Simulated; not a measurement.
Relaxation: ScCuO2

The input file (plane waves):

```yaml
crystal:
  lattice:
    - [1.627976, 2.819734, 0.0]
    - [-1.627976, 2.819734, 0.0]
    - [0.0, 0.0, 11.538787]
  atoms:
    - { symbol: Cu, position: [0.3333, 0.3334, 0.25] }
    - { symbol: Cu, position: [0.6666, 0.6667, 0.75] }
    - { symbol: Sc, position: [0.0, 0.0, 0.0] }
    - { symbol: Sc, position: [0.0, 0.0, 0.5] }
    - { symbol: O, position: [0.3333, 0.3334, 0.08953] }
    - { symbol: O, position: [0.6666, 0.6667, 0.58953] }
    - { symbol: O, position: [0.3333, 0.3334, 0.41047] }
    - { symbol: O, position: [0.6667, 0.6667, 0.91047] }
  symmetry: { tolerance: 0.0003 }
kpoints:
  mp_grid: { grid: [12, 12, 2], shift: [0, 0, 0] }
magnetization:
  spin_polarized: false
scf:
  occupations: { method: methfessel_paxton, width: 0.0184 }
  lower_state_search: "off"
hamiltonian:
  pseudopotentials: { kind: paw }
  xc: r2scan
basis:
  ecutwfc: 500
  fft_grid_basis: typed
relax:
  max_steps: 80
  cell: { p_target: 5.0 }
  f_tol: 0.03
output:
  forces: true
  stress: true
  eigenvalues: true
  bader: true
  populations: true
  elf: true
  write_potential: true
  volumetric_format: npy
  dos:
    e_range: [-12, 8]
    de: 0.05
    projected: { site_lists: { Cu: [Cu], O: [O], Sc: [Sc] } }
checkpoint:
  read: saved_state
```

Launch command:

```bash
dft run input.yaml --threads 2 --pin off --max-ram 2560MiB --backend cpu --events-out ev --progress --plain --runs-dir out
```

Origin of the cell: a database entry, scaled a little.

The saved state is a converged single point of the same cell.

Steps («new basis» is an SCF on plane waves selected anew at the same cell):

```
step  ΔH (meV/atom)  max force component (eV/Å)  P (GPa)  volume (Å³)  SCF iterations   step was
   1            0.0                       0.006    -6.03       105.94               6   accepted
   2          -32.0                       0.250     3.43        98.91               9   accepted
   3          -34.2                       0.187     4.81        98.45               7   accepted
   4          -34.5                       0.050     4.90        98.37               6   accepted
   5          -34.6                       0.000     5.00        98.41               5   accepted
   6          -33.9                       0.001     5.00        98.41               8  new basis
```

Step 1, with forces in eV/Å:

```xyz
8
Lattice="1.628 2.820 0.000 -1.628 2.820 0.000 0.000 0.000 11.539" Properties=species:S:1:pos:R:3:forces:R:3 pbc="T T T" step=1
Cu    0.000    1.880    2.885    0.000    0.000    0.000
Cu    0.000    3.760    8.654    0.000    0.000    0.000
Sc    0.000    0.000    0.000    0.000    0.000    0.000
Sc    0.000    0.000    5.769    0.000    0.000    0.000
O     0.000    1.880    1.033    0.000    0.000    0.006
O     0.000    3.760    6.802    0.000    0.000    0.006
O     0.000    1.880    4.736    0.000    0.000   -0.006
O     0.000    3.760   10.506    0.000    0.000   -0.006
```

Step 2, with forces in eV/Å:

```xyz
8
Lattice="1.579 2.736 0.000 -1.579 2.736 0.000 0.000 0.000 11.445" Properties=species:S:1:pos:R:3:forces:R:3 pbc="T T T" step=2
Cu    0.000    1.824    2.861    0.000    0.000    0.000
Cu    0.000    3.648    8.584    0.000    0.000    0.000
Sc    0.000    0.000    0.000    0.000    0.000    0.000
Sc    0.000    0.000    5.723    0.000    0.000    0.000
O     0.000    1.824    1.030    0.000    0.000    0.250
O     0.000    3.648    6.753    0.000    0.000    0.250
O     0.000    1.824    4.692    0.000    0.000   -0.250
O     0.000    3.648   10.415    0.000    0.000   -0.250
```

Step 3, with forces in eV/Å:

```xyz
8
Lattice="1.584 2.743 0.000 -1.584 2.743 0.000 0.000 0.000 11.331" Properties=species:S:1:pos:R:3:forces:R:3 pbc="T T T" step=3
Cu    0.000    1.829    2.833    0.000    0.000    0.000
Cu    0.000    3.658    8.498    0.000    0.000    0.000
Sc    0.000    0.000    0.000    0.000    0.000    0.000
Sc    0.000    0.000    5.665    0.000    0.000    0.000
O     0.000    1.829    1.017    0.000    0.000    0.187
O     0.000    3.658    6.682    0.000    0.000    0.187
O     0.000    1.829    4.649    0.000    0.000   -0.187
O     0.000    3.658   10.314    0.000    0.000   -0.187
```

Step 4, with forces in eV/Å:

```xyz
8
Lattice="1.584 2.743 0.000 -1.584 2.743 0.000 0.000 0.000 11.325" Properties=species:S:1:pos:R:3:forces:R:3 pbc="T T T" step=4
Cu    0.000    1.828    2.831    0.000    0.000    0.000
Cu    0.000    3.657    8.493    0.000    0.000    0.000
Sc    0.000    0.000    0.000    0.000    0.000    0.000
Sc    0.000    0.000    5.662    0.000    0.000    0.000
O     0.000    1.828    1.024    0.000    0.000   -0.050
O     0.000    3.657    6.686    0.000    0.000   -0.050
O     0.000    1.828    4.639    0.000    0.000    0.050
O     0.000    3.657   10.301    0.000    0.000    0.050
```

Step 6, with forces in eV/Å:

```xyz
8
Lattice="1.585 2.746 0.000 -1.585 2.746 0.000 0.000 0.000 11.304" Properties=species:S:1:pos:R:3:forces:R:3 pbc="T T T" step=6
Cu    0.000    1.830    2.826    0.000    0.000    0.000
Cu    0.000    3.661    8.478    0.000    0.000    0.000
Sc    0.000    0.000    0.000    0.000    0.000    0.000
Sc    0.000    0.000    5.652    0.000    0.000    0.000
O     0.000    1.830    1.019    0.000    0.000   -0.001
O     0.000    3.661    6.671    0.000    0.000   -0.001
O     0.000    1.830    4.634    0.000    0.000    0.001
O     0.000    3.661   10.286    0.000    0.000    0.001
```

```
Enthalpy lowered by     : 33.9 meV/atom
Volume change           : -7.11 %
Final pressure          : 5.00 GPa
Relaxation steps listed : 6
Gap on the mesh         : 2.56 eV
```

Caveats: the relaxation held the start's symmetry, so the end may be a saddle point.

The run took 4 min on 2 threads of Arm Neoverse N1, with other jobs on the host, peak memory 0.8 GiB, from a saved density.
